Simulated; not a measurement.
**What a change of settings does to a run on Ca$_{2}$AsI**

The cell is COD entry 1538039, as deposited and not checked against the literature; nothing was relaxed.

First run: DFT, PBE, all-electron PAW with datasets made for the crystal, scalar-relativistic.

Command: `dft run input.yaml --threads 1 --pin off --max-ram 3072MiB --backend cpu --events-out ev --progress --plain --runs-dir out` The run took about 73 s on 1 thread of a shared machine.

```yaml
crystal:
  lattice:
    - [2.1984991988, 1.2693041043, 7.43]
    - [-2.1984991988, 1.2693041043, 7.43]
    - [0.0, -2.5386082085, 7.43]
  atoms:
    - { symbol: Ca, position: [0.2313, 0.2313, 0.2313] }
    - { symbol: Ca, position: [0.7687, 0.7687, 0.7687] }
    - { symbol: As, position: [0.5, 0.5, 0.5] }
    - { symbol: I, position: [0.0, 0.0, 0.0] }
kpoints:
  mp_grid: { grid: [7, 7, 7] }
  band_path:
    path:
      - [0.0, 0.0, 0.0]
      - [0.5, 0.5, 0.5]
      - [0.8138769335, 0.1861230665, 0.5]
      - [0.5, -0.1861230665, 0.1861230665]
      - [0.5, 0.0, 0.0]
      - [0.0, 0.0, 0.0]
      - [0.3430615332, -0.3430615332, 0.0]
      - [0.6569384668, 0.0, 0.3430615332]
      - [0.5, 0.0, 0.5]
    npoints: 8
scf:
  occupations: { method: fermi_dirac, width: 0.03 }
hamiltonian:
  xc: pbe
  pseudopotentials: { kind: all_electron, datasets: crystal }
output:
  forces: true
  stress: true
  eigenvalues: true
  efg: { contact_densities: true }
```

Result: converged; pressure 0.29 GPa; largest force 0.008 eV/Å; gap on the k mesh 1.60 eV (the mesh can miss the band edges); 11 SCF iterations.

No spin–orbit coupling, which matters for the heavy atoms here.

A second run of a changed input logged this at its end:

```
Error: YAML parse error: `scf.occupations.method` is required: fixed only where the cell keeps a band gap throughout the run, explicit beside scf.occupations.values (under evaluate: without them), else a smearing such as fermi_dirac (scf.occupations.width is optional; its entry in the input reference gives the default)
```

Task: What was wrong with the input?

Result: No occupation method, by this change (others could give a like log):
```diff
@@ -24,5 +24,5 @@
     npoints: 8
 scf:
-  occupations: { method: fermi_dirac, width: 0.03 }
+  max_iter: 75
 hamiltonian:
   xc: pbe
```
